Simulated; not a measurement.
Runs of the program on Zr2CN. Symmetry: R-3m, No. 166, trigonal system. Conventional cell: a = 3.290 Å, b = 3.290 Å, c = 16.118 Å, α = 90.00°, β = 90.00°, γ = 120.00°. Zr (site symmetry 3m) is surrounded by 3 C at 2.32 Å and 3 N at 2.34 Å. N (site symmetry -3m) has 6 Zr at 2.34 Å as nearest neighbours. Around C (site symmetry -3m) lie 6 Zr at 2.32 Å. The cell comes from a database or a generator and needn't be the stable form of this composition.

```csv
task,level,potentials or basis,k mesh,cutoff (eV),smearing,basis error allowed,mesh quality,gap on the mesh (eV),pressure (GPa),V0 of scaled cells (Å³/atom),B0 (GPa),largest force (eV/Å)
phonons,PBEsol,"all-electron LAPW, scalar-relativistic",9 × 9 × 9,266,fermi-dirac 0.05 eV,0.002 eV/atom,not flagged,none,-,-,-,0.09
single point,PBEsol,"all-electron LAPW, scalar-relativistic",5 × 5 × 5,252,fermi-dirac 0.03 eV,0.002 eV/atom,coarse,none,-5.9,-,-,-
band structure,PBEsol,"all-electron LAPW, non-relativistic",9 × 9 × 9,252,fermi-dirac 0.05 eV,0.002 eV/atom,not flagged,-,-4.3,-,-,(a)
band structure,PBEsol,"all-electron LAPW, scalar-relativistic",9 × 9 × 9,252,fermi-dirac 0.05 eV,0.002 eV/atom,not flagged,-,-5.8,-,-,0.09
band structure,PBEsol,"all-electron LAPW, inner shells corrected to Dirac's equation",9 × 9 × 9,252,fermi-dirac 0.05 eV,0.002 eV/atom,not flagged,-,-5.8,-,-,0.09
band structure,LDA,"all-electron LAPW, scalar-relativistic",9 × 9 × 9,251,fermi-dirac 0.05 eV,0.002 eV/atom,not flagged,-,-10.3,-,-,0.11
equation of state,PBEsol,"all-electron LAPW, scalar-relativistic",9 × 9 × 9,-,fermi-dirac 0.05 eV,0.001 eV/atom,not flagged,-,-,12.29,253,-
equation of state,LDA,"all-electron LAPW, scalar-relativistic",9 × 9 × 9,-,fermi-dirac 0.05 eV,0.002 eV/atom,not flagged,-,-,12.07,(b),-
```

Alike in all rows: no spin polarisation; cell as given.

Q: Fill in the values left out.

A: (a) 0.17; (b) 266.

Caveats: some runs use coarse meshes; the cell was scaled at fixed shape and fractional positions, which overstates the stiffness of a crystal with free parameters, most of all of layers and chains (some runs); a metal's response needs a denser mesh (some runs); the k mesh is thin for a metal, which can move the energy by tens of meV per atom (some runs); relativity is left out, which matters for the heavier elements (some runs).

A k mesh can miss the band edges, and the runs leave out spin-orbit coupling on Zr.

A gap of «none» marks a metal or a gap under the smearing width.

Not every run made on this cell is shown here.

Wall time of the runs: PBEsol single point (4 atoms), 7.2 s; LDA band structure (4 atoms), 28 s; PBEsol band structure (3 runs, 4 atoms), 28 to 31 s each; PBEsol equation of state (4 atoms), 3.5 min; LDA equation of state (4 atoms), 3.6 min; PBEsol phonon run, 6.9 min. They ran on 2 threads of Arm Neoverse V1 or Arm Neoverse V2. Launch command of the longest: `dft run input.yaml --threads 2 --pin off --max-ram 8192MiB --backend cpu --events-out ev --progress --plain --runs-dir out`. This isn't a like-for-like benchmark. The hosts were shared, and the program was a development build.
